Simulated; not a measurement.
## 4 guesses for SnF2 and where they end

Method: DFT PBE, scalar-relativistic, plane waves, PAW. Settings: cutoff 420 eV, Γ-centred meshes spaced at most about 0.3 Å⁻¹, and about 0.25 Å⁻¹ or finer for metals (2π included), Gaussian smearing. No spin polarisation in the final relaxations.

Each guess was relaxed in cell and atoms at zero pressure, within the symmetry of its start. All energies are static (0 K, no zero-point motion). Coordination counts F atoms around Sn (those within 1.25 times the shortest such distance or 1.15 times the sum of covalent radii; a plus sign parts nearer from farther groups).

| guess | made from | start group | V start (Å³/atom) | end group | V end (Å³/atom) | coordination at the end | gap on mesh (eV) | E over the lowest end (meV/atom) |
| --- | --- | --- | --- | --- | --- | --- | --- | --- |
| 1 | random cell | Amm2 | 16.8 | P4/mmm | 18.9 | Sn 4 | 0.08 | 177 |
| 2 | a cell as deposited in COD | P2_12_12_1 | 18.1 | P2_12_12_1 | 20.0 | Sn 2+2 | 3.31 | 0 |
| 3 | random cell | R-3m | 19.3 | ? | ? | ? | ? | ? |
| 4 | random cell | P4/mmm | 17.8 | P4/mmm | 24.6 | Sn 2 | 0 | 938 |

Guess 3 as it starts:

```cif
data_structure
_symmetry_space_group_name_H-M 'R-3m:H'
_symmetry_Int_Tables_number 166
_cell_length_a 5.4884
_cell_length_b 5.4884
_cell_length_c 13.2825
_cell_angle_alpha 90.000
_cell_angle_beta 90.000
_cell_angle_gamma 120.000
_cell_volume 346.50
loop_
_atom_site_label
_atom_site_type_symbol
_atom_site_symmetry_multiplicity
_atom_site_Wyckoff_symbol
_atom_site_fract_x
_atom_site_fract_y
_atom_site_fract_z
_atom_site_occupancy
Sn1 Sn 6 c 0.33333 0.66667 0.58210 1
F1 F 6 c 0.33333 0.66667 0.09274 1
F2 F 6 c 0.33333 0.66667 0.33346 1
```

Q: Fill in the missing row: what does this guess relax into, and where does it rank?

A: It ends in space group R-3m (No. 166), with a = 4.216 Å, c = 21.784 Å, 18.6 Å³/atom and a gap of 3.40 eV. It lies 82 meV/atom over the lowest end, above guess 2 and below guess 1. Counting F atoms around Sn, this end has Sn 1+6 and the lowest (guess 2) has Sn 2+2.

Space group R-3m:H (No. 166). a = 4.216 Å, b = 4.216 Å, c = 21.784 Å, α = 90.00°, β = 90.00°, γ = 120.00°
```tsv
atom	site	symmetry	x	y	z
Sn	6c	3m	0.0000	0.0000	0.9069
F	6c	3m	0.6667	0.3333	0.7456
F	6c	3m	0.0000	0.0000	0.8065
```

Formation energies are uncorrected and refer to the elements' standard structures at the same level (F₂ as a molecule). The references include grey tin.

Q: Is the lowest end bound against the elements?

A: Yes: its formation energy is −2.266 eV/atom. It lies below the elements, which doesn't yet make it stable against other compounds or structures.

No dispersion correction is applied, so the spacing and binding between layers, chains or molecules are poorly described (R-3m, P4/mmm at 24.6 Å³/atom), and this can change margins and order among such cells. Kohn–Sham gaps at this level usually fall short of measured ones. Cells relaxed within their symmetry can be saddle points. Some candidate types were left out of the draw beforehand, so a known form may be missing.

Run times: 4 of the runs behind this (PBE cell relaxation; inputs of 3 to 12 atoms) took 13 s to 4.2 min of wall time each, on one thread of Intel Xeon 6975P-C (Granite Rapids). Launch command: `dft run input.yaml --threads 1 --pin off --max-ram 2560MiB --backend cpu --events-out ev --progress --plain --runs-dir out`. The hosts were shared, and the program was a development build.
